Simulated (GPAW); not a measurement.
# WO3 (P6/mmm) in GPAW: equation of state

How stiff is WO3 in PBE, and what volume does it want? The cell is scaled to several volumes.

Everything below comes from runs of GPAW 26.7.0. Logs are shortened: lines on timing, memory, paths and dates and some standing lists are left out, and cuts for length are marked. The log counts tension as positive stress, the text compression.

**1. The structure**

The structure is hexagonal, space group P6/mmm (No. 191). The conventional cell has a = 7.298 Å, b = 7.298 Å, c = 3.899 Å, α = 90.00°, β = 90.00°, γ = 120.00°. Around W (site symmetry mmm) lie 6 O at 1.89 to 1.95 Å. O (site symmetry mm2) has 2 W at 1.89 Å as nearest neighbours. O (site symmetry mmm) is surrounded by 2 W at 1.95 Å.

**2. Equation of state, PBE**

The input, run.py:

```python
from ase import Atoms
from ase.eos import EquationOfState
from ase.io import Trajectory
from ase.units import GPa
from ase.parallel import parprint
from gpaw import GPAW, PW

atoms = Atoms(['W', 'W', 'W', 'O', 'O', 'O', 'O', 'O', 'O', 'O', 'O', 'O'],
              cell=[[7.298, 0.0, 0.0],
                    [-3.649, 6.3202533968, 0.0],
                    [0.0, 0.0, 3.899]],
              scaled_positions=[[0.0, 0.5, 0.0],
                                [0.5, 0.5, 0.0],
                                [0.5, 0.0, 0.0],
                                [0.424, 0.212, 0.0],
                                [0.212, 0.788, 0.0],
                                [0.788, 0.576, 0.0],
                                [0.576, 0.788, 0.0],
                                [0.788, 0.212, 0.0],
                                [0.212, 0.424, 0.0],
                                [0.0, 0.5, 0.5],
                                [0.5, 0.5, 0.5],
                                [0.5, 0.0, 0.5]],
              pbc=True)

traj = Trajectory('eos.traj', 'w')
volumes, energies = [], []
for x in [0.94, 0.96, 0.98, 1.0, 1.02, 1.04, 1.06]:
    a = atoms.copy()
    a.set_cell(atoms.cell * x**(1 / 3), scale_atoms=True)
    calc = GPAW(mode=PW(800),
                xc='PBE',
                kpts={'size': (4, 4, 7), 'gamma': True},
                occupations={'name': 'fermi-dirac', 'width': 0.05},
                nbands=81,
                convergence={'density': 1e-05, 'energy': 1e-05},
                maxiter=150,
                txt=f'eos-{x:.2f}.txt')
    a.calc = calc
    energies.append(a.get_potential_energy(force_consistent=True))
    volumes.append(a.get_volume())
    p = -a.get_stress()[:3].mean() / GPa
    calc.write(f'eos-{x:.2f}.gpw')
    traj.write(a)
    parprint(f'{x:.2f} {volumes[-1]:10.4f} A^3 {energies[-1]:14.6f} eV {p:9.3f} GPa', flush=True)

v0, e0, B = EquationOfState(volumes, energies, eos='birchmurnaghan').fit()
parprint(f'V0 = {v0:.4f} A^3, E0 = {e0:.6f} eV, B0 = {B / GPa:.2f} GPa')
```

Potentials or basis: GPAW PAW data sets (gpaw-data 1.2.1), pw.

The run is started by

```
$ OMP_NUM_THREADS=1 mpirun -n 4 gpaw python run.py
```

Log:

```text
__  _  _
 | _ |_)|_||  |
 |__||  | ||/\| - 26.7.0

Input parameters:
  mode=PW(ecut=800.0),
  convergence={'density': 1e-05, 'energy': 1e-05},
  kpts=MonkhorstPack(size=(4, 4, 7), gamma=True),
  maxiter=150,
  nbands=81,
  occupations=Occupations(name='fermi-dirac', width=0.05),
  xc=XC(name='PBE')

Diagonalizing LCAO Hamiltonian
Converting LCAO to pw mode

         O       O

           O     O  O O
         W   O   W
                  O     O
                    W

Atoms  # Å, Bohr magnetons
|    | symbol |         x |        y |        z |    initial magnetic moments |
|----|--------|-----------|----------|----------|-----------------------------|
|  0 |      W | -1.787255 | 3.095616 | 0.000000 | ( 0.0000,  0.0000,  0.0000) |
|  1 |      W |  1.787255 | 3.095616 | 0.000000 | ( 0.0000,  0.0000,  0.0000) |
|  2 |      W |  3.574510 | 0.000000 | 0.000000 | ( 0.0000,  0.0000,  0.0000) |
|  3 |      O |  2.273388 | 1.312541 | 0.000000 | ( 0.0000,  0.0000,  0.0000) |
|  4 |      O | -1.301122 | 4.878691 | 0.000000 | ( 0.0000,  0.0000,  0.0000) |
|  5 |      O |  3.574510 | 3.566150 | 0.000000 | ( 0.0000,  0.0000,  0.0000) |
|  6 |      O |  1.301122 | 4.878691 | 0.000000 | ( 0.0000,  0.0000,  0.0000) |
|  7 |      O |  4.875631 | 1.312541 | 0.000000 | ( 0.0000,  0.0000,  0.0000) |
|  8 |      O | -0.000000 | 2.625083 | 0.000000 | ( 0.0000,  0.0000,  0.0000) |
|  9 |      O | -1.787255 | 3.095616 | 1.909703 | ( 0.0000,  0.0000,  0.0000) |
| 10 |      O |  1.787255 | 3.095616 | 1.909703 | ( 0.0000,  0.0000,  0.0000) |
| 11 |      O |  3.574510 | 0.000000 | 1.909703 | ( 0.0000,  0.0000,  0.0000) |

Unit cell  # Å
| periodic |         x |        y |        z |  lengths |     angles |
|----------|-----------|----------|----------|----------|------------|
|      yes |  7.149019 | 0.000000 | 0.000000 | 7.149019 |  90.000000 |
|      yes | -3.574510 | 6.191232 | 0.000000 | 7.149019 |  90.000000 |
|      yes |  0.000000 | 0.000000 | 3.819406 | 3.819406 | 120.000000 |

Number of symmetries: 24
Symmetry operations  # r_c * U_cc + t_c -> r_c
|    | kind |            matrix            |
|----|------|------------------------------|
|  0 |  σ   |  1, 1, 0,  0,-1, 0,  0, 0, 1 |
|  1 |  C2  |  1, 1, 0,  0,-1, 0,  0, 0,-1 |
|  2 |  C6  |  1, 1, 0, -1, 0, 0,  0, 0, 1 |
|  3 |  S6  |  1, 1, 0, -1, 0, 0,  0, 0,-1 |
|  4 |  E   |  1, 0, 0,  0, 1, 0,  0, 0, 1 |
|  5 |  σ   |  1, 0, 0,  0, 1, 0,  0, 0,-1 |
|  6 |  σ   |  1, 0, 0, -1,-1, 0,  0, 0, 1 |
|  7 |  C2  |  1, 0, 0, -1,-1, 0,  0, 0,-1 |
|  8 |  σ   |  0, 1, 0,  1, 0, 0,  0, 0, 1 |
|  9 |  C2  |  0, 1, 0,  1, 0, 0,  0, 0,-1 |
| 10 |  C3  |  0, 1, 0, -1,-1, 0,  0, 0, 1 |
| 11 |  S3  |  0, 1, 0, -1,-1, 0,  0, 0,-1 |
| 12 |  C6  |  0,-1, 0,  1, 1, 0,  0, 0, 1 |
| 13 |  S6  |  0,-1, 0,  1, 1, 0,  0, 0,-1 |
| 14 |  σ   |  0,-1, 0, -1, 0, 0,  0, 0, 1 |
| 15 |  C2  |  0,-1, 0, -1, 0, 0,  0, 0,-1 |
| 16 |  σ   | -1, 0, 0,  1, 1, 0,  0, 0, 1 |
| 17 |  C2  | -1, 0, 0,  1, 1, 0,  0, 0,-1 |
| 18 |  C2  | -1, 0, 0,  0,-1, 0,  0, 0, 1 |
| 19 |  i   | -1, 0, 0,  0,-1, 0,  0, 0,-1 |
| 20 |  C3  | -1,-1, 0,  1, 0, 0,  0, 0, 1 |
| 21 |  S3  | -1,-1, 0,  1, 0, 0,  0, 0,-1 |
| 22 |  σ   | -1,-1, 0,  0, 1, 0,  0, 0, 1 |
| 23 |  C2  | -1,-1, 0,  0, 1, 0,  0, 0,-1 |

BZ-sampling:
  Number of BZ points: 112
  Number of IBZ points: 16

  Monkhorst-Pack size: [4, 4, 7]
  Monkhorst-Pack shift: [0.125, 0.125, 0.0]

K-points  # in reciprocal-cell coordinates
|     |                                coordinates |     weight |
|-----|--------------------------------------------|------------|
|   0 | (  0.00000000,   0.00000000,   0.00000000) | 0.00892857 |
|   1 | (  0.00000000,   0.00000000,   0.14285714) | 0.01785714 |
|   2 | (  0.00000000,   0.00000000,   0.28571429) | 0.01785714 |
|   3 | (  0.00000000,   0.00000000,   0.42857143) | 0.01785714 |
|   4 | (  0.25000000,   0.00000000,   0.00000000) | 0.05357143 |
|   5 | (  0.25000000,   0.00000000,   0.14285714) | 0.10714286 |
|   6 | (  0.25000000,   0.00000000,   0.28571429) | 0.10714286 |
|   7 | (  0.25000000,   0.00000000,   0.42857143) | 0.10714286 |
|   8 | (  0.50000000,   0.25000000,   0.00000000) | 0.05357143 |
|   9 | (  0.50000000,   0.25000000,   0.14285714) | 0.10714286 |
| ... |                                            |            |
|  15 | (  0.50000000,   0.50000000,   0.42857143) | 0.05357143 |

Plane wave coefficients: 8718
Cutoff: 800.0 eV

Spin-components: 1 (collinear spins)
Bands:           81
Projectors:      63
Spin-degeneracy: 2
Datatype:        complex128

Parallelization:
  kpt:    4
  domain: 1
  band:   1

Density:
  Valence electrons: 96.0
  Components: 1
  Grid points: [48 48 25]
  Charge: 0.0  # |e|

Potential:
  Grid points: [48 48 25]

species:
  W:
    name:    Tungsten
    Z:       74.0
    valence: 14
    core:    60
    charge:  0.0  # [|e|]
    compensation charges:
      type: gauss
      rc: 0.40  # [Å]
      lmax: 2
    cutoffs:
      filter: 2.36  # [Å]
      core: 3.02  # [Å]
    projectors
    | kind |    occ | energy [eV] | rcut [Å] |
    |------|--------|-------------|----------|
    |   5s |  2.000 |     -78.830 |    1.344 |
    |   6s |  2.000 |      -5.697 |    1.344 |
    |   5p |  6.000 |     -43.233 |    1.355 |
    |   6p |  0.000 |      -1.367 |    1.355 |
    |   5d |  4.000 |      -4.494 |    1.228 |
    |    d |        |      22.717 |    1.228 |

    Using partial waves for W as LCAO basis

  O:
    name:    Oxygen
    Z:       8.0
    valence: 6
    core:    2
    charge:  0.0  # [|e|]
    compensation charges:
      type: gauss
      rc: 0.21  # [Å]
      lmax: 2
    cutoffs:
      filter: 1.17  # [Å]
      core: 0.83  # [Å]
    projectors
    | kind |    occ | energy [eV] | rcut [Å] |
    |------|--------|-------------|----------|
    |   2s |  2.000 |     -23.961 |    0.688 |
    |   2p |  4.000 |      -9.029 |    0.598 |
    |    s |        |       3.251 |    0.688 |
    |    p |        |      18.182 |    0.598 |
    |    d |        |       0.000 |    0.619 |

    Using partial waves for O as LCAO basis

Reference energy: -1334682.685675  # eV

eigensolver:
  PPCG
  Converge bands: occupied
  niter=2

density mixing:
  MSR1-Mixer
  Pratt-step length: 0.05
  Maximum mixing coefficient: 0.75
  Old densities: 10
  SVD Regularization: 0.005
  Good broyden scale: 1.0
  Trust region scale: 1.0
  Backstep threshold: 4.0
  History deletion threshold: 6.0
  Fourier metric: weight=20.0, sigma=0.015

occupation numbers:
  Fermi-Dirac:
    width: 0.0500  # eV

poisson solver:
  ecut: 6400.0  # eV

xc functional:
  name: PBE with 2 nearest neighbor stencil

convergence criteria:
- Maximum integral of absolute [dens]ity change: 1e-05 electrons / valence electron
- Maximum [total energy] change in last 3 cyles: 1e-05 eV / valence electron
- Maximum integral of absolute [eigenst]ate change: 4e-08 eV^2 / valence electron
maximum number of iterations: 150

SCF iterations
|iter     | |      energy | eigst |  dens |
|---------|-|-------------|-------|-------|
|iter:   1| | -125.480303 | +0.30 |       |
|iter:   2| | -119.636791 | -1.29 | -0.76 |
|iter:   3| | -106.332525 | -0.56 | -0.82 |
|iter:   4| | -106.190949 | -2.27 | -1.53 |
|iter:   5| | -106.203420 | -2.74 | -1.74 |
|iter:   6| | -106.181858 | -3.25 | -2.24 |
|iter:   7| | -106.179996 | -4.31 | -2.73 |
|iter:   8| | -106.180095 | -5.57 | -3.20 |
|iter:   9| | -106.180096c| -6.90 | -3.86 |
|iter:  10| | -106.180096c| -7.88c| -4.46 |
|iter:  11| | -106.180096c| -8.23c| -5.09c|

Converged in 11 steps
Energy contributions relative to reference atoms: (reference = -1334682.685675)

Energy contributions:
  Kinetic:         147.828994
  Coulomb:        -161.462118
  Zero:              2.754134
  External:          0.000000
  Xc:              -95.301066
  Entropy:          -0.000079
  Spinorbit:         0.000000
  ----------------------------
  Free energy:    -106.180135
  Extrapolated:   -106.180096

dipole moment: (-23.507104, -40.715499, -107.425430)  # |e|*Ang

Fermi level: 3.235
Eigenvalues  # (at kpt = [0.000, 0.000, 0.000])
| band index |      eig [eV] | occ [0-2] |
|------------|---------------|-----------|
|          0 |       -71.589 |     2.000 |
|        ... |               |           |
|         40 |         1.485 |     2.000 |
|         41 |         1.485 |     2.000 |
|         42 |         1.577 |     2.000 |
|         43 |         1.577 |     2.000 |
|         44 |         1.786 |     2.000 |
|         45 |         1.882 |     2.000 |
[... 8 lines left out ...]
|         54 |         7.469 |     0.000 |
|         55 |         7.469 |     0.000 |
|        ... |               |           |
|         80 |        20.423 |     0.000 |

Gap: 0.735 eV
Transition (v -> c):
  (s=0, k=3, n=47, [0.00, 0.00, 0.43]) -> (s=0, k=0, n=48, [0.00, 0.00, 0.00])
Direct/indirect transitions are different
Direct gap: 1.620 eV
Transition at: (s=0, k=12, n=47, [0.50, 0.50, 0.00])

Stress tensor  # eV/Ang^3
|         x |         y |         z |
|-----------|-----------|-----------|
| -0.167106 | -0.000000 |  0.000000 |
| -0.000000 | -0.167106 |  0.000000 |
|  0.000000 |  0.000000 | -0.028293 |

# Writing to eos-0.94.gpw (mode='')
```

Wall time 8 min (4 MPI ranks of Arm Neoverse V2, shared host); peak memory 0.59 GiB.

What came out:

| Quantity | Value |
| --- | --- |
| Equilibrium volume | 15.24 Å³/atom |
| Bulk modulus at fixed shape and positions | 209 GPa |
| Pressure derivative of the bulk modulus | 4.4 |

Energy against volume, from the lowest point:
```
volume (Å³/atom)  energy (meV/atom)
          14.088              64.96
          14.387              34.11
          14.687              13.68
          14.987               2.61
          15.287               0.00
          15.586               4.94
          15.886              16.68
```

Caveat: the cell was scaled at fixed shape and fractional positions, which overstates the stiffness of a crystal with free parameters, most of all of layers and chains.
